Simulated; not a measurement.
SCF questions for MgO

System: MgO, an experimental structure (space group Fm-3m); the cell holds 2 atoms. Source: COD entry 9006760; it may be a high-temperature, high-pressure or metastable form.

```yaml
crystal:
  lattice:
    - [0.00000, 2.14100, 2.14100]
    - [2.14100, 0.00000, 2.14100]
    - [2.14100, 2.14100, 0.00000]
  atoms:
    - { symbol: Mg, position: [0.00000, 0.00000, 0.00000] }
    - { symbol: O, position: [0.50000, 0.50000, 0.50000] }
```

Site labels below count the atoms in this order, from 1.

These are results of DFT, PBE, PAW, plane waves, scalar-relativistic, not measurements.

```yaml
Plane-wave_cutoff: 420 eV
k-point_mesh: 8×8×8 (Γ-centred)
Occupations: Fermi–Dirac smearing, 0.02 eV
Spin: off
```

The starting density is a sum of atomic densities corrected by a trained network, so it is already close to self-consistency.

Gaps of semilocal functionals run low against measured ones.

Default run: converged in 6 iterations, with a gap of 4.28 eV on the k-mesh. The search for lower states is off, and runs that name a mixer don't switch to direct minimisation.

(1) Change to Broyden, β 1.2, history 8 (limit 80 iterations). Does it converge, and to what?

(2) Outcome with Gaussian smearing, width 0.8 eV (limit 80 iterations)?

(3) Change to iteration limit 8. Does it converge, and to what?

Answers

(1) Input refused. invalid value for `scf.mixing.beta`: must be finite and in (0, 1]; got 1.2

(2) Converged in 6 iterations: free energy unchanged, zero-width estimate unchanged.

(3) Converged in 5 iterations: the same free energy.
